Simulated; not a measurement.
## LaHg2: strain and displacement

```
CELL_PARAMETERS angstrom
4.96000 0.00000 0.00000
-2.48000 4.29549 0.00000
0.00000 0.00000 3.65000
ATOMIC_POSITIONS crystal
La 0.00000 0.00000 0.00000
Hg 0.33333 0.66667 0.45000
Hg 0.66667 0.33333 0.55000
```

Atoms are numbered in the order listed.

The conventional cell has a = 4.960 Å, b = 4.960 Å, c = 3.650 Å, α = 90.00°, β = 90.00°, γ = 120.00°. La (atom 1) is surrounded by 12 Hg at 3.30 to 3.50 Å and 2 La at 3.65 Å. Around Hg (atom 2) lie 3 Hg at 2.89 Å and 3 La at 3.30 Å.

The cell is COD entry 1538192, as deposited and not checked against the literature; nothing was relaxed.

No spin–orbit coupling, which matters for the heavy atoms here.

Method: DFT, PBEsol, all-electron PAW with datasets made for the crystal, scalar-relativistic.

The runs use a Γ-centred 10×10×11 k mesh, Fermi–Dirac smearing of 0.03 eV, cutoff 260 eV (chosen by the program for this cell), no spin polarisation.

The unchanged cell is at -0.75 GPa.

In a metal, stresses and small energies carry noise from the k mesh.

x, y and z are the Cartesian axes of the cell as listed; fractional coordinates follow a strain, and an engineering shear is twice the off-diagonal strain component.

(1) With this change (equal xy, yz and zx engineering shear strains of -2 %), what becomes of the energy and stress and forces?

With equal xy, yz and zx engineering shear strains of -1 %: energy change under 1 meV/atom; stress change (xx, yy, zz, yz, xz, xy) -0.08, 0.12, 0.01, 0.23, 0.12, 0.27 GPa, compression positive; change of the force on Hg3 (-0.017, 0.002, 0.003) eV/Å.

(2) With this change (equal xy, yz and zx engineering shear strains of +1 %), what becomes of the energy and stress and forces?

(3) With this change (equal xy, yz and zx engineering shear strains of +2 %), what becomes of the energy and stress and forces?

## Answers

(1) Energy change +2 meV/atom; stress change (xx, yy, zz, yz, xz, xy) -0.13, 0.29, 0.05, 0.41, 0.19, 0.52 GPa, compression positive; change of the force on Hg3 (-0.029, 0.004, 0.011) eV/Å.

(2) Energy change under 1 meV/atom; stress change (xx, yy, zz, yz, xz, xy) 0.13, -0.09, 0.01, -0.23, -0.12, -0.27 GPa, compression positive; change of the force on Hg2 (-0.020, 0.002, -0.002) eV/Å.

(3) Energy change +2 meV/atom; stress change (xx, yy, zz, yz, xz, xy) 0.29, -0.15, 0.06, -0.43, -0.22, -0.55 GPa, compression positive; change of the force on Hg2 (-0.042, 0.006, -0.010) eV/Å.

Timing: 5 timed runs behind this (inputs of 3 atoms) needed 61 s to 5.7 min of wall time each (median 5.3 min), on one thread of Arm Neoverse N1 or Arm Neoverse V1. Launch command: `dft run input.yaml --threads 1 --pin off --max-ram 4096MiB --backend cpu --events-out ev --progress --plain --runs-dir out`. The hosts were shared, and the program was a development build.
